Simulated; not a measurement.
LiZn: pressure against volume

LiZn, Fd-3m, a = 6.055 Å. The structure is a COD entry; whether it is the stable form wasn't checked. The program: PBEsol, PAW, 420 eV, Γ-centred 12×12×12 mesh on 4 atoms, Gaussian smearing 0.10 eV; no spin polarisation. Symmetry fixes shape and atoms, so the cell is only scaled; pressure is positive in compression.

| V (Å³/atom) | P (GPa) |
| --- | --- |
| 12.209 | 8.12 |
| 12.625 | 5.57 |
| 13.042 | 3.39 |
| 13.458 | 1.55 |
| 13.874 | -0.01 |
| 14.290 | -1.33 |
| 14.706 | ? |
| 15.261 | -3.69 |

Q: Take V0 = 13.874 Å³/atom, count pressures from its P0 = -0.01 GPa, fit the third-order Birch–Murnaghan form to the other rows, and predict the missing pressure.

A: With the Eulerian strain f = ½[(V0/V)^(2/3) − 1] and y = (P − P0)/[3f(1 + 2f)^(5/2)], the form is the line y = B0 + 1.5 B0 (B0′ − 4) f. Rows (f, y): 0.04448, 49.2; 0.03246, 49.0; 0.02104, 48.6; 0.01025, 48.2; -0.00975, 47.4; -0.03077, 46.7. Means f = 0.01129, y = 48.183; Σ(Δf)² = 0.003858, ΣΔfΔy = 0.1339; the slope is their ratio. y = 47.79 + 34.72 f GPa, so B0 = 47.8 GPa and B0′ = 4 + 2 × (34.72)/(3 × 47.79) = 4.48. At V = 14.706, f = -0.01904, y = 47.13 and P = -2.45 GPa. The run gave -2.45 GPa, the same to the digits shown.

Wall time of the runs with 4 atoms in the input, where recorded: PBEsol single point (7 runs), 1.2 to 4.5 s each; PBEsol cell relaxation, 33 s. They ran on one thread of AMD EPYC 9R45 (Zen 5) or Arm Neoverse V1. The times give a sense of scale, and aren't a controlled comparison. The hosts were shared, so the times are rough. The program was a development build.
